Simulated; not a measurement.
This script drives the program through its Python package.

Script `plus_u_taticn.py`:
```python
"""How the states of TaTiCN follow the Hubbard U."""

import warnings

import dft as az
import numpy as np


def count_gap(report):
    # lowest empty less highest filled band, counting bands; zero where they overlap
    return max(report.get("gap_by_band_count_ev") or 0.0, 0.0)


def main() -> None:
    warnings.simplefilter("ignore", az.DeckWarning)

    taticn = (
        az.Lattice.from_parameters(3.09317026, 3.09317026, 15.25429932, alpha=90, beta=90, gamma=120)
        .space_group(160)
        .atom("Ti", [0.0, 0.0, 0.254392])
        .atom("Ta", [2 / 3, 1 / 3, 0.08027433])
        .atom("C", [2 / 3, 1 / 3, 0.33128933])
        .atom("N", [1 / 3, 2 / 3, 0.16737667])
        .primitive()
    )

    calculation = (
        taticn.calculation()
        .functional("pbesol")
        .basis(38 * az.Ry)
        .kpoints(9, 9, 9)
        .occupations("fermi_dirac", width=0.1)
        .band_table()
    )
    rows = []
    for u in [0.0, 1.5, 3.0, 4.5, 6.0]:
        summary = calculation.hubbard("Ti", "d", u_eff=u).run().report
        shell = summary["hubbard"]["n_scf"]
        rows.append((u, count_gap(summary), sum(shell) / len(shell), summary["n_iterations"]))
    lines = [",".join(["U_eff eV", "gap by band count eV", "Ti d occupation (projector)", "iterations"])] + [",".join(f"{v:.4f}" if isinstance(v, float) else str(v) for v in row) for row in rows]
    print("\n".join(lines))
    with open("plus_u.csv", "w") as handle:
        handle.write("\n".join(lines) + "\n")
    print("eigenvalues of the first occupation matrix at the last U, by spin:")
    for channel in summary["hubbard"]["n_eig"][0]:
        print("  ", " ".join(f"{n:.3f}" for n in channel))


if __name__ == "__main__":
    main()
```

It is started by `python plus_u_taticn.py`. Estimate its wall time and peak memory on 1 thread of Arm Neoverse N1, on a shared host.

It took about 2.2 min, with a peak of 0.58 GiB, for 5 runs of the engine.

Output of `python plus_u_taticn.py`:
```text
U_eff eV,gap by band count eV,Ti d occupation (projector),iterations
0.0000,0.0000,2.7843,10
1.5000,0.0000,2.7314,10
3.0000,0.0000,2.6753,10
4.5000,0.0000,2.6158,10
6.0000,0.0000,2.5523,11
eigenvalues of the first occupation matrix at the last U, by spin:
   0.220 0.241 0.241 0.287 0.287
```

Reading the output:
- No spin polarisation was allowed.
- For a metal this k-point mesh is coarse: on a finer one energies can move by several to tens of meV an atom and pressures by half a GPa or more, differences at one mesh by less.
- A gap by band count of zero or less means overlapping bands, a metal.
- A Hubbard U without spin forces both spins into the same orbitals, which can open a gap or pick a state that a spin-polarised run wouldn't.
- This cell is a computed structure, which may not be the phase found in nature.
- Gaps and levels are Kohn-Sham values on a finite set of k-points, without spin-orbit coupling.
- Shell occupations and the effect of U depend on the projectors; a run with no .spin step is spin-unpolarised, and each U may end in a state that isn't the lowest.
- The script silences the warnings on its input, which a real study should read.

(A comment or docstring line of the script was reworded after the run, the code is as it ran.)
